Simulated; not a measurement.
Input for the program (plane-wave DFT), CdAg:

```yaml
crystal:
  lattice:
    - [3.33, 0.0, 0.0]
    - [0.0, 3.33, 0.0]
    - [0.0, 0.0, 3.33]
  atoms:
    - { symbol: Cd, position: [0.5, 0.5, 0.5] }
    - { symbol: Ag, position: [0.0, 0.0, 0.0] }
basis:
  ecutwfc: 270
kpoints:
  mp_grid: { grid: [4, 4, 4] }
hamiltonian:
  xc: pbe
  hubbard: { sites: [{ species: Ag, l: d, u_eff: 40.0 }] }
  dispersion: d3bj
scf:
  occupations: { method: gaussian, width: 0.1 }
  max_iter: 72
output:
  forces: true
  stress: true
  eigenvalues: true
```

Command:

```bash
dft run input.yaml --threads 1 --pin off --max-ram 1331MiB --backend cpu --events-out ev --progress --plain --runs-dir out
```

From the log (HF is the Harris–Foulkes energy, dr2 the density residual in eV):

```text
Warning: basis.ecutwfc = 270 eV is below the records' recommended 420 eV, and the density's cutoff is lower with it unless basis.ecutrho_ratio is high enough to keep the records' density cutoff: compare with a run at a higher cutoff
Cd: projections on atomic orbitals take those of the free atom [Ar 3d10] 4s2 4p6 4d10 5s2, of charge +0.00 (hamiltonian.pseudopotentials.projection_atoms); the dataset's partial waves leave at most 1.3e-5 of an orbital's norm unspanned inside its sphere
Ag: projections on atomic orbitals take those of the free atom [Ar 3d10] 4s2 4p6 4d10 5s1, of charge +0.00 (hamiltonian.pseudopotentials.projection_atoms); the dataset's partial waves leave at most 1.2e-5 of an orbital's norm unspanned inside its sphere
Pseudopotential: Cd, paw, valence charge 20, recommended cutoff 420 eV (normal)
Pseudopotential: Ag, paw, valence charge 19, recommended cutoff 420 eV (normal)
Crystal: 2 atoms, lattice volume = 36.926 Å³
Basis set: ecut = 270 eV, 365 PW (Γ), exchange–correlation on 36×36×36 points (8 copies of the dense FFT grid, shifted against one another)
Bands: 24, of which v1, the nominal top of the filled ones, is band 20 counted from 1 (19 counted from 0)
Symmetry: 48 space group operations
Space group: Pm-3m (ITA 221), of the structure as read, at distance tolerance 3.3e-5 Å
k-points: 10 of 64
Initial density: superposition of atomic densities
SCF iter   1: HF=-15844.314598 eV  Δρ=3.32e-2  dr2=3.44e-1
SCF iter   2: HF=-15844.231342 eV  Δρ=1.51e-2  dr2=7.98e-2
SCF iter   3: HF=-15844.224038 eV  Δρ=4.35e-3  dr2=4.95e-3
SCF iter   4: HF=-15844.225901 eV  Δρ=9.46e-4  dr2=1.95e-4
SCF iter   5: HF=-15844.225857 eV  Δρ=1.65e-4  dr2=7.71e-6
SCF iter   6: HF=-15844.225863 eV  Δρ=3.12e-5  dr2=2.07e-7
SCF iter   7: F=-15844.225863 eV  HF=-15844.225863 eV  Δρ=4.00e-6  dr2=3.05e-9
the search or the solves at the SCF's close seem to have found levels that the self-consistency loop had missed (the run counts 1). By its estimate they hold under 1e-12 electrons; where the run keeps them, the occupations were computed again with them
SCF 1 converged in 7 iterations: F = -15844.225863 eV  dr2 = 3.05e-9
SCF converged after 7 iterations
Free energy (F): -15844.225863 eV
E sigma→0 (E₀):  -15844.219484 eV
Entropy (-TS):   -0.012758 eV (-6.379 meV/atom)
Fermi energy:    17.284767 eV
--- Forces (eV/Å), atoms counted from 1 ---
  atom   1  Cd     0.00000000    -0.00000000     0.00000000
  atom   2  Ag     0.00000000     0.00000000     0.00000000
--- Stress (GPa, compression-positive) ---
        4.732373       0.000000       0.000000
        0.000000       4.732373       0.000000
        0.000000       0.000000       4.732373
  P = ⅓ Tr σ = 4.7324 GPa (47.324 kbar)
```

The inputs are trials, many of them unsound on purpose. Their numbers show the effect of the settings and aren't properties of the material. Under a U the state reached may not be the lowest.

Wall time of the runs with 2 atoms in the input, where recorded: PBE single point, 1.7 s; PBE+D3(BJ)+U single point, 3.8 s. They ran on one thread (processor not recorded). The times give a sense of scale, and aren't a controlled comparison. The program was a development build.
